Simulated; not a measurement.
# AlGaAs2 (R3m): how far a G0W0 gap depends on its settings, part 2 of 2

unnamed code, plane waves. The steps go on from the part before.

## (5) Starting from HSE06

input.yaml

```yaml
crystal:
  lattice:
    - [2.0065680416, 1.1584925988, 6.5461903534]
    - [-2.0065680416, 1.1584925988, 6.5461903534]
    - [0.0, -2.316985198, 6.5461903534]
  atoms:
    - { symbol: Al, position: [0.9996710076, 0.9996710076, 0.9996710076] }
    - { symbol: Ga, position: [0.5001871399, 0.5001871399, 0.5001871399] }
    - { symbol: As, position: [0.1248638769, 0.1248638769, 0.1248638769] }
    - { symbol: As, position: [0.6252789755, 0.6252789755, 0.6252789755] }
kpoints:
  mp_grid: { grid: [4, 4, 4] }
hamiltonian:
  xc: hse06
scf:
  occupations: { method: fixed }
gw:
  n_empty_bands: 343
  ecut_chi: 140
  qp_bands: [v2, c2]
  qp_kpoints: band_edges
  screening: { model: contour_deformation }
```

On the command line:

```
dft run input.yaml --threads 2 --pin off --max-ram 3686MiB --backend cpu --events-out ev --progress --plain --runs-dir out
```

The program printed:

```text
Warning: RAYON_NUM_THREADS=2 ignored (pool sized by the plan → 2); use --threads N
Engine: dft, aarch64-unknown-linux-gnu
Pseudopotentials: kind: paw
Pseudopotential: Al, paw, valence charge 3, recommended cutoff 420 eV (normal), Al.paw
Pseudopotential: Ga, paw, valence charge 13, recommended cutoff 420 eV (normal), Ga.paw
Pseudopotential: As, paw, valence charge 15, recommended cutoff 420 eV (normal), As.paw
Functional definition: HSE06
  parameter a = 0.25
  parameter omega = 0.11/bohr
  exchange = pbe_x - a*pbe_x_sr(omega) + a*exact_x_sr(omega)
  correlation = pbe_c
davidson cushion auto → on  (no smearing: the cushion is to keep the highest requested band from converging to the state above it; pin scf.eigensolver.cushion to override)
Crystal: 4 atoms, lattice volume = 91.303 Å³
Basis set: ecut = 420 eV, 1779 PW (Γ)
Bands: 28, of which v1, the nominal top of the filled ones, is band 23 counted from 1 (22 counted from 0)
Symmetry: 6 space group operations
Space group: R3m (ITA 160), of the structure as read, at distance tolerance 4.5e-5 Å
k-points: 13 of 64 (time reversal used)
Non-local potential: Al, projectors of the file, l = 0: 2, l = 1: 2, l = 2: 1
Non-local potential: Ga, projectors of the file, l = 0: 2, l = 1: 2, l = 2: 3, l = 3: 1
Non-local potential: As, projectors of the file, l = 0: 2, l = 1: 2, l = 2: 3, l = 3: 1
PAW form: soft (Blöchl's): semilocal exchange-correlation on the pseudo side does not see the compensation charge
PAW frozen core: Al, regenerated for the run's functional, and the local potential with it (the file was generated under x = pbe(κ = 0.804, μ = 0.2195149727645171), c = pbe(β = 0.06672455060314922))
PAW frozen core: Ga, regenerated for the run's functional, and the local potential with it (the file was generated under x = pbe(κ = 0.804, μ = 0.2195149727645171), c = pbe(β = 0.06672455060314922))
PAW frozen core: As, regenerated for the run's functional, and the local potential with it (the file was generated under x = pbe(κ = 0.804, μ = 0.2195149727645171), c = pbe(β = 0.06672455060314922))
PAW one-centre angular grid: Al, 110 points (default); XC on 64 Gauss nodes
PAW one-centre angular grid: Ga, 590 points (default); XC on 64 Gauss nodes
PAW one-centre angular grid: As, 590 points (default); XC on 64 Gauss nodes
Initial density: superposition of atomic densities (neutral atoms: chi_scale 0, normalization atom), corrected by the library's trained network
Initial wavefunctions: pseudopotential atomic-orbital guess
Functional: x = pbe(κ = 0.804, μ = 0.2195149727645171), c = pbe(β = 0.06672455060314922), warm-up for x = pbe(κ = 0.804, μ = 0.2195149727645171) + 0.25 (exact − pbe) at short range (hse, ω = 0.20786987370883472 Å⁻¹), c = pbe(β = 0.06672455060314922); HSE06 as pw.x's `hse` composes it (authors' and Libxc's form: `xc: wpbeh`)
SCF iter   1: F=—  HF=-14034.295856 eV  |F-HF|=—  |Δ(HF+E_count)|=         —  Δρ=1.40e-3  dr2=2.67e-3  ethr=1.77e-3  ⟨swp⟩=6.8  Hψ=1541  notcnv=0
preconditioner: auto → none  [insulator: Δε(μ)=0.863 eV  Ē_g=12.596 eV  n_scr=28 (ndim 8)  ℏωp=19.8 eV  f_vac=0.039]
SCF iter   2: F=—  HF=-14034.295733 eV  |F-HF|=—  |Δ(HF+E_count)|=   1.23e-4  Δρ=6.03e-4  dr2=4.49e-4  ethr=5.80e-6  ⟨swp⟩=5.3  Hψ=1350  notcnv=0  defer=3
SCF iter   3: F=—  HF=-14034.295693 eV  |F-HF|=—  |Δ(HF+E_count)|=   4.03e-5  Δρ=3.23e-4  dr2=1.08e-4  ethr=9.75e-7  ⟨swp⟩=3.6  Hψ=993  notcnv=0
SCF iter   4: F=-14034.295681 eV  HF=-14034.295713 eV  |F-HF|=3.17e-5  |Δ(HF+E_count)|=   1.99e-5  Δρ=1.64e-4  dr2=5.07e-5  ethr=2.34e-7  ⟨swp⟩=3.7  Hψ=930  notcnv=0
SCF 1 stopped early in 4 iterations: F = -14034.295681 eV  dr2 = 5.07e-5
Initial density: handed on by an earlier stage of this run
Initial wavefunctions: those handed on with the density
Functional: x = pbe(κ = 0.804, μ = 0.2195149727645171) + 0.25 (exact − pbe) at short range (hse, ω = 0.20786987370883472 Å⁻¹), c = pbe(β = 0.06672455060314922); HSE06 as pw.x's `hse` composes it (authors' and Libxc's form: `xc: wpbeh`)
Exchange kernel: α = 0.2500, screened, ω = 0.2079 Å⁻¹, Wigner–Seitz truncation, v(0) = 1036.1559 eV·Å³, q-mesh 4×4×4, nearest image of the exchange supercell L = 16.05 Å, pair-density grid 30×30×30, without the augmentation charges, whose exchange is taken in its separable form by FFT convolution over the k-point mesh (sized by the pseudopotential files, 25×25×45 at the most), smooth part of the exact exchange by density-matrix convolution
Frozen-core exchange: fock
SCF iter   1: F=—  HF=-14037.813661 eV  |F-HF|=—  |Δ(HF+E_count)|=         —  Δρ=9.57e-3  dr2=3.41e-2  ethr=1.10e-6  ⟨swp⟩=7.8  Hψ=2030  notcnv=0
preconditioner: auto → none  [insulator: Δε(μ)=1.658 eV  Ē_g=14.811 eV  n_scr=28 (ndim 8)  ℏωp=19.8 eV  f_vac=0.037]
SCF iter   2: F=—  HF=-14037.786545 eV  |F-HF|=—  |Δ(HF+E_count)|=   2.71e-2  Δρ=2.49e-3  dr2=3.79e-3  ethr=1.10e-6  ⟨swp⟩=4.5  Hψ=1542  notcnv=0
SCF iter   3: F=—  HF=-14037.799929 eV  |F-HF|=—  |Δ(HF+E_count)|=   1.34e-2  Δρ=2.42e-3  dr2=1.88e-3  ethr=1.10e-6  ⟨swp⟩=4.1  Hψ=1502  notcnv=0
SCF iter   4: F=—  HF=-14037.799645 eV  |F-HF|=—  |Δ(HF+E_count)|=   2.83e-4  Δρ=8.69e-4  dr2=3.11e-4  ethr=1.10e-6  ⟨swp⟩=3.1  Hψ=1068  notcnv=0
SCF iter   5: F=—  HF=-14037.799706 eV  |F-HF|=—  |Δ(HF+E_count)|=   6.11e-5  Δρ=1.92e-4  dr2=2.92e-4  ethr=5.12e-7  ⟨swp⟩=3.3  Hψ=917  notcnv=0
iter 6 solved again at ethr=1.27e-9 eV; its pass at ethr=4.70e-7 eV (dr2=5.82e-7 eV) is discarded
SCF iter   6: F=—  HF=-14037.799648 eV  |F-HF|=—  |Δ(HF+E_count)|=   5.84e-5  Δρ=2.12e-5  dr2=2.55e-5  ethr=1.27e-9  ⟨swp⟩=4.5  Hψ=2332  notcnv=0
SCF iter   7: F=—  HF=-14037.799952 eV  |F-HF|=—  |Δ(HF+E_count)|=   3.04e-4  Δρ=1.65e-4  dr2=1.59e-5  ethr=1.27e-9  ⟨swp⟩=5.7  Hψ=1653  notcnv=0  defer=1
SCF iter   8: F=-14037.799943 eV  HF=-14037.799943 eV  |F-HF|=1.45e-7  |Δ(HF+E_count)|=   9.00e-6  Δρ=1.56e-5  dr2=4.51e-7  ethr=1.27e-9  ⟨swp⟩=4.0  Hψ=1398  notcnv=0
SCF 2 stopped early in 8 iterations: F = -14037.799943 eV  dr2 = 4.51e-7
hybrid outer 1: dexx = +1.615e-2 eV, tail = 1.02e-4 eV
Exchange kernel: α = 0.2500, screened, ω = 0.2079 Å⁻¹, Wigner–Seitz truncation, v(0) = 1036.1559 eV·Å³, q-mesh 4×4×4, nearest image of the exchange supercell L = 16.05 Å, pair-density grid 30×30×30, without the augmentation charges, whose exchange is taken in its separable form by FFT convolution over the k-point mesh (sized by the pseudopotential files, 25×25×45 at the most), smooth part of the exact exchange by density-matrix convolution
Frozen-core exchange: fock
SCF iter   1: F=—  HF=-14037.800264 eV  |F-HF|=—  |Δ(HF+E_count)|=         —  Δρ=5.56e-5  dr2=2.89e-6  ethr=1.11e-6  ⟨swp⟩=3.0  Hψ=831  notcnv=0
preconditioner: auto → none  [insulator: Δε(μ)=1.744 eV  Ē_g=14.689 eV  n_scr=28 (ndim 8)  ℏωp=19.8 eV  f_vac=0.037]
SCF iter   2: F=—  HF=-14037.800265 eV  |F-HF|=—  |Δ(HF+E_count)|=   1.49e-6  Δρ=2.69e-5  dr2=6.05e-7  ethr=5.76e-9  ⟨swp⟩=4.2  Hψ=1478  notcnv=0
iter 3 solved again at ethr=3.29e-11 eV; its pass at ethr=7.82e-10 eV (dr2=1.51e-8 eV) is discarded
SCF iter   3: F=—  HF=-14037.800265 eV  |F-HF|=—  |Δ(HF+E_count)|=   2.11e-7  Δρ=4.15e-6  dr2=2.03e-7  ethr=3.29e-11  ⟨swp⟩=2.8  Hψ=1996  notcnv=0
SCF iter   4: F=-14037.800266 eV  HF=-14037.800266 eV  |F-HF|=6.70e-8  |Δ(HF+E_count)|=   1.35e-6  Δρ=9.30e-6  dr2=9.69e-8  ethr=3.26e-11  ⟨swp⟩=6.2  Hψ=1589  notcnv=0  defer=9
SCF 3 converged in 4 iterations: F = -14037.800266 eV  dr2 = 9.69e-8
hybrid outer 2: dexx = +1.639e-6 eV, tail = 2.82e-7 eV, Δε = 2.14e-3 eV (about 1.81e-4 eV left of the loop's levels)
NSCF: frozen V_eff on 13 k-points
Exchange-term sweep: 0 of 13 (spin, k) points
Exchange-term sweep: 1 of 13 (spin, k) points
Exchange-term sweep: 2 of 13 (spin, k) points
Exchange-term sweep: 3 of 13 (spin, k) points
Exchange-term sweep: 4 of 13 (spin, k) points
Exchange-term sweep: 5 of 13 (spin, k) points
Exchange-term sweep: 6 of 13 (spin, k) points
Exchange-term sweep: 7 of 13 (spin, k) points
Exchange-term sweep: 8 of 13 (spin, k) points
Exchange-term sweep: 9 of 13 (spin, k) points
Exchange-term sweep: 10 of 13 (spin, k) points
Exchange-term sweep: 11 of 13 (spin, k) points
Exchange-term sweep: 12 of 13 (spin, k) points
Exchange-term sweep: 13 of 13 (spin, k) points
G₀W₀ screening: q 1/13
G₀W₀ screening: q 2/13 (q-point 5)
G₀W₀ screening: q 3/13 (q-point 2)
G₀W₀ screening: q 4/13
G₀W₀ screening: q 5/13 (q-point 6)
G₀W₀ screening: q 6/13 (q-point 9)
G₀W₀ screening: q 7/13 (q-point 10)
G₀W₀ screening: q 8/13 (q-point 11)
G₀W₀ screening: q 9/13 (q-point 12)
G₀W₀ screening: q 10/13 (q-point 3)
G₀W₀ screening: q 11/13 (q-point 7)
G₀W₀ screening: q 12/13 (q-point 8)
G₀W₀ screening: q 13/13
G₀W₀ self-energy: k 1/6
G₀W₀ self-energy: k 2/6
G₀W₀ self-energy: k 3/6
G₀W₀ self-energy: k 4/6
G₀W₀ self-energy: k 5/6
G₀W₀ self-energy: k 6/6
NSCF: frozen V_eff on 1 k-points
NSCF: frozen V_eff on 1 k-points
NSCF: frozen V_eff on 1 k-points
hybrid SCF converged: 2 outer / 12 inner (+4 warm-up), last move |dexx| = 1.64e-6 eV, tail = 2.82e-7 eV
Stability not checked: this state was not tested for a lower state beside it, because the functional holds exact exchange (a hybrid, or Hartree-Fock), whose exchange loop this test does not read (fock_operator; see scf.lower_state_search)
Free energy (F): -14037.800266 eV
Frozen-core exchange: fock
Harris-Foulkes:  -14037.800267 eV  (|F-HF|=6.70e-8)
Internal energy: -14037.800266 eV  (E = F + TS)
E sigma→0 (E₀):  -14037.800266 eV
Fermi energy:    6.765588 eV
--- Per-component energies (eV) ---
  E_band       = -709.242102
  E_kinetic    = 343.732976
  E_local      = -6403.245055  (includes V_loc(G=0)·N_el)
  E_nonlocal   = -905.407764
  E_hartree    = 3291.356690
  E_xc         = -215.818399
  E_vxc        = -197.425695  (∫ρ·V_xc dr)
  E_exx        = -174.307753  (= α·E_x^exact, valence–valence)
  E_paw        = -6007.372900  (= ΣΔE_a)
  E_vpaw       = 219.003839  (= ΣTr[D̂ρ^β])
  E_aug_tail   = -0.000125  (compensation charges beyond the density's cutoff)
  E_ewald      = -3965.284848
  E_core_change = -1.453090  (= ΣΔE_core)
  E_smearing   = -0.000000  (= −TS)
  E_closure    = -0.000000  (closes the sum)
  Σ components = -14037.800266   (vs F -14037.800266, Δ=0.00e0)
--- Band table (eV; the first three rows and the last of 13) ---
  k-point 0: bands = ["-31.4302", "-31.4302", "-31.4174", "-31.4120", "-31.4120", "-31.3101", "-31.2953", "-31.2953", "-31.2730", "-31.2730", "-10.4733", "-10.4345", "-10.4345", "-10.3698", "-10.3698", "-6.6937", "-4.9299", "0.1387", "5.6530", "5.6530", "6.7560", "6.7560", "6.7656", "8.5105", "9.4851"]
  k-point 1: bands = ["-31.4302", "-31.4296", "-31.4171", "-31.4121", "-31.4120", "-31.3097", "-31.2955", "-31.2953", "-31.2730", "-31.2724", "-10.4771", "-10.4399", "-10.4239", "-10.3750", "-10.3676", "-6.0458", "-4.5638", "0.5050", "3.1057", "3.3686", "5.0673", "5.6791", "5.7361", "10.0534", "10.5449"]
  k-point 2: bands = ["-31.4302", "-31.4291", "-31.4168", "-31.4123", "-31.4119", "-31.3094", "-31.2957", "-31.2954", "-31.2729", "-31.2717", "-10.4900", "-10.4362", "-10.4155", "-10.3797", "-10.3629", "-4.7294", "-4.5798", "0.2529", "1.0321", "3.4949", "3.6760", "4.7191", "4.8402", "9.7592", "9.9454"]
  k-point 12: bands = ["-31.4302", "-31.4302", "-31.4174", "-31.4120", "-31.4120", "-31.3101", "-31.2953", "-31.2953", "-31.2730", "-31.2730", "-10.4734", "-10.4345", "-10.4345", "-10.3699", "-10.3699", "-6.1358", "-5.8464", "2.4674", "3.0794", "5.9470", "5.9470", "6.2934", "6.2934", "9.2319", "9.9129"]
  guard bands above this table: 3 of the run's 28 bands. The solve was not asked for them (output.publish_guard_bands: true or output.eigenvalues: true publishes all)
--- G₀W₀: contour deformation, 7 samples at zero and on the imaginary axis and 1 off it, 64 q-points, 343 empty bands' worth ---
  eigenvalues of the whole cell's RPA ε∞ on this k-mesh (on a slab, of 1 + 4πα/V) = 9.3187, 11.9769, 11.9769; static W/v taken at q = 0 is 0.083517
  gw.qp_kpoints: band_edges: 6 of 13 stored k-points solved, in 1 pass; an edge of the gap read off the rows below is read off those points alone
    valence top: of the k-points left out ik 10 came nearest to being solved in a further pass, in band 23 (counted from 1, as in the quasiparticle table): it holds the edge there only if its correction is more favourable than any solved in that band by at least 0.654 eV; those differ by 0.019 eV
    conduction bottom: of the k-points left out ik 9 came nearest to being solved in a further pass, in band 24 (counted from 1, as in the quasiparticle table): it holds the edge there only if its correction is more favourable than any solved in that band by at least 0.548 eV; those differ by 0.142 eV
    ik  band        ε_KS         Σx   Σc(E_QP)       V_xc       Z   E_QP_lin       E_QP  E_QP is
     0    22      6.7560   -16.4405     1.1469   -14.9743  0.7898     6.4356     6.4367  root
     0    23      6.7656   -16.0093     0.9037   -14.8015  0.7925     6.4605     6.4614  root
     0    24      8.5105   -10.2346    -3.8002   -14.0657  0.8016     8.5414     8.5414  root
     0    25      9.4851    -8.4203    -3.9243   -12.3699  0.7990     9.5104     9.5104  root
     3    22      6.1351   -16.0966     1.2683   -14.5105  0.7862     5.8160     5.8172  root
     3    23      6.1585   -15.8525     1.1082   -14.4399  0.7882     5.8531     5.8541  root
     3    24      9.4401    -8.6206    -3.8140   -12.3966  0.8005     9.4020     9.4020  root
     3    25      9.9758    -6.4965    -3.8964   -10.3080  0.7990     9.8910     9.8909  root
     6    22      5.6918   -16.0458     1.4112   -14.3198  0.7828     5.3757     5.3770  root
     6    23      5.7140   -15.8184     1.2546   -14.2633  0.7848     5.4124     5.4135  root
     6    24      8.7669    -7.0537    -3.6086   -10.5693  0.8056     8.6740     8.6739  root
     6    25      8.9095    -7.2639    -3.6885   -10.8490  0.8051     8.8063     8.8062  root
     7    22      6.5625   -16.3478     1.1907   -14.8422  0.7884     6.2464     6.2475  root
     7    23      6.5625   -16.3478     1.1907   -14.8422  0.7884     6.2464     6.2475  root
     7    24      9.0028    -9.2765    -3.8581   -13.1263  0.7993     8.9946     8.9946  root
     7    25      9.9657    -8.5065    -4.0239   -12.5541  0.7944     9.9894     9.9894  root
    11    22      4.7737   -15.5100     1.5872   -13.6311  0.7749     4.4807     4.4820  root
    11    23      4.8387   -15.5524     1.5217   -13.7348  0.7772     4.5416     4.5429  root
    11    24      9.6045    -6.9743    -3.7300   -10.5935  0.8028     9.4938     9.4937  root
    11    25     10.0772    -6.4047    -3.7979   -10.0759  0.8022     9.9507     9.9505  root
    12    22      6.2934   -16.3641     1.2600   -14.8035  0.7862     5.9918     5.9928  root
    12    23      6.2934   -16.3641     1.2600   -14.8035  0.7862     5.9918     5.9928  root
    12    24      9.2319    -9.1912    -3.9595   -13.1402  0.7982     9.2214     9.2214  root
    12    25      9.9129    -7.6179    -4.0039   -11.6230  0.7956     9.9141     9.9141  root
```

Run time: 15 min. Hardware: 2 threads of Arm Neoverse V1, shared host; peak memory 1.7 GiB.

On its 4×4×4 mesh the gap goes from 1.74 eV (HSE06) to 2.08 eV, a shift of +0.34 eV, with 343 empty bands and a screening cutoff of 140 eV. The renormalisation factors Z of the two edge bands lie between 0.78 and 0.81.

## (6) Starting from LDA

input.yaml, as its differences from that of step 5:

```diff
@@ -13,3 +13,3 @@
 hamiltonian:
-  xc: hse06
+  xc: lda
 scf:
```

On the command line:

```
dft run input.yaml --threads 2 --pin off --max-ram 3686MiB --backend cpu --events-out ev --progress --plain --runs-dir out
```

The program printed (excerpt; [...] marks lines left out):

```text
Warning: RAYON_NUM_THREADS=2 ignored (pool sized by the plan → 2); use --threads N
[...]
[... 4 set-up lines as earlier in the session ...]
Functional definition: SPW92
[...]
Crystal: 4 atoms, lattice volume = 91.303 Å³
Basis set: ecut = 420 eV, 1779 PW (Γ)
Bands: 28, of which v1, the nominal top of the filled ones, is band 23 counted from 1 (22 counted from 0)
[... 2 set-up lines as earlier in the session ...]
k-points: 13 of 64 (time reversal used)
[...]
     7    22      6.7372   -16.3957     1.2150   -14.8170  0.7511     6.3675     6.3734  root
     7    23      6.7372   -16.3957     1.2150   -14.8170  0.7511     6.3675     6.3734  root
     7    24      8.1820    -9.7954    -3.9755   -14.1899  0.7627     8.6094     8.6011  root
     7    25      9.1239    -8.8471    -4.2008   -13.4871  0.7576     9.5730     9.5631  root
    11    22      5.0759   -15.4825     1.6347   -13.4377  0.7364     4.6569     4.6658  root
    11    23      5.1324   -15.5356     1.6338   -13.4884  0.7366     4.7099     4.7189  root
    11    24      8.9410    -7.3603    -3.9190   -11.5198  0.7669     9.1837     9.1815  root
    11    25      9.4270    -6.6959    -4.0225   -10.9353  0.7663     9.6456     9.6439  root
    12    22      6.4811   -16.4201     1.2926   -14.7734  0.7484     6.1214     6.1271  root
    12    23      6.4811   -16.4201     1.2926   -14.7734  0.7484     6.1214     6.1271  root
    12    24      8.3782    -9.6213    -4.1365   -14.2033  0.7616     8.8340     8.8237  root
    12    25      9.1150    -7.9147    -4.2411   -12.5627  0.7590     9.5300     9.5219  root
```

Wall time 10 min (2 threads of Arm Neoverse V1, shared host); peak memory 1.1 GiB.

With 343 empty bands and 140 eV for the screening, the 4×4×4 mesh shows 0.67 eV for LDA and 1.55 eV for the quasiparticles (+0.88 eV). The renormalisation factors Z of the two edge bands lie between 0.73 and 0.77.

## (7) Starting from PBE

input.yaml, as its differences from that of step 6:

```diff
@@ -13,3 +13,3 @@
 hamiltonian:
-  xc: lda
+  xc: pbe
 scf:
```

On the command line:

```
dft run input.yaml --threads 2 --pin off --max-ram 3686MiB --backend cpu --events-out ev --progress --plain --runs-dir out
```

The program printed:

```text
Warning: RAYON_NUM_THREADS=2 ignored (pool sized by the plan → 2); use --threads N
[... 5 set-up lines as earlier in the session ...]
Functional definition: PBE
  parameter kappa = 0.804
  parameter beta = 0.06672455060314922
  exchange = pbe_x(kappa = kappa, mu = beta*pi^2/3)
  correlation = pbe_c(beta = beta)
Crystal: 4 atoms, lattice volume = 91.303 Å³
Basis set: ecut = 420 eV, 1779 PW (Γ)
Bands: 28, of which v1, the nominal top of the filled ones, is band 23 counted from 1 (22 counted from 0)
[... 2 set-up lines as earlier in the session ...]
k-points: 13 of 64 (time reversal used)
[... 9 set-up lines as earlier in the session ...]
Functional: x = pbe(κ = 0.804, μ = 0.2195149727645171), c = pbe(β = 0.06672455060314922)
SCF iter   1: F=—  HF=-14034.298464 eV  |F-HF|=—  |Δ(HF+E_count)|=         —  Δρ=1.41e-3  dr2=2.33e-3  ethr=1.77e-3  ⟨swp⟩=5.0  Hψ=1321  notcnv=0  defer=37
preconditioner: auto → Resta (q_TF=auto, 2.434 Å⁻¹)  ε∞=3.5  [insulator: Δε(μ)=0.861 eV  Ē_g=12.591 eV  n_scr=28 (ndim 8)  ℏωp=19.8 eV  f_vac=0.039  ε∞_Penn≈3.5]
SCF iter   2: F=—  HF=-14034.297000 eV  |F-HF|=—  |Δ(HF+E_count)|=   1.46e-3  Δρ=7.34e-4  dr2=6.35e-4  ethr=5.06e-6  ⟨swp⟩=2.1  Hψ=664  notcnv=0  defer=39
SCF iter   3: F=—  HF=-14034.296941 eV  |F-HF|=—  |Δ(HF+E_count)|=   5.95e-5  Δρ=4.06e-4  dr2=1.45e-4  ethr=1.38e-6  ⟨swp⟩=2.0  Hψ=546  notcnv=0  defer=39
SCF iter   4: F=—  HF=-14034.296902 eV  |F-HF|=—  |Δ(HF+E_count)|=   3.88e-5  Δρ=1.27e-4  dr2=1.49e-5  ethr=3.15e-7  ⟨swp⟩=2.0  Hψ=518  notcnv=0  defer=30
SCF iter   5: F=—  HF=-14034.296905 eV  |F-HF|=—  |Δ(HF+E_count)|=   2.81e-6  Δρ=3.47e-5  dr2=1.32e-6  ethr=3.24e-8  ⟨swp⟩=2.0  Hψ=651  notcnv=0  defer=17
SCF iter   6: F=—  HF=-14034.296904 eV  |F-HF|=—  |Δ(HF+E_count)|=   4.63e-7  Δρ=2.13e-5  dr2=4.14e-7  ethr=2.87e-9  ⟨swp⟩=2.0  Hψ=650  notcnv=0  defer=17
SCF iter   7: F=-14034.296905 eV  HF=-14034.296905 eV  |F-HF|=3.28e-8  |Δ(HF+E_count)|=   1.48e-7  Δρ=5.13e-6  dr2=2.22e-8  ethr=2.17e-10  ⟨swp⟩=7.2  Hψ=1514  notcnv=0
SCF 1 converged in 7 iterations: F = -14034.296905 eV  dr2 = 2.22e-8
NSCF: frozen V_eff on 13 k-points
G₀W₀ screening: q 1/13
G₀W₀ screening: q 2/13 (q-point 5)
G₀W₀ screening: q 3/13 (q-point 2)
G₀W₀ screening: q 4/13
G₀W₀ screening: q 5/13 (q-point 6)
G₀W₀ screening: q 6/13 (q-point 9)
G₀W₀ screening: q 7/13 (q-point 10)
```

Wall time 6.5 min (2 threads of Arm Neoverse V1, shared host).

The run was cut off at its time limit, and its values are not used.

## (8) All runs side by side

What follows sums up all 2 parts.

| start | potentials | frequencies | empty bands | cutoff (eV) | mesh | Kohn-Sham gap (eV) | G0W0 gap (eV) |
| --- | --- | --- | --- | --- | --- | --- | --- |
| r2SCAN | PAW | full | 148 | 80 | 4×4×4 | 1.34 | 1.96 |
| r2SCAN | PAW | full | 343 | 140 | 4×4×4 | 1.34 | 1.92 |
| HSE06 | PAW | full | 343 | 140 | 4×4×4 | 1.74 | 2.08 |
| LDA | PAW | full | 343 | 140 | 4×4×4 | 0.67 | 1.55 |

Gaps are those on each run's own mesh. Runs that failed or were set aside have no row.

What this shows: With bands and cutoff raised together, from 148 bands at 80 eV to 343 at 140 eV, the gap moves by -0.04 eV; the steps shown don't fix a limit. The starting point matters: against r2SCAN, HSE06 gives +0.16 eV, LDA gives -0.37 eV.
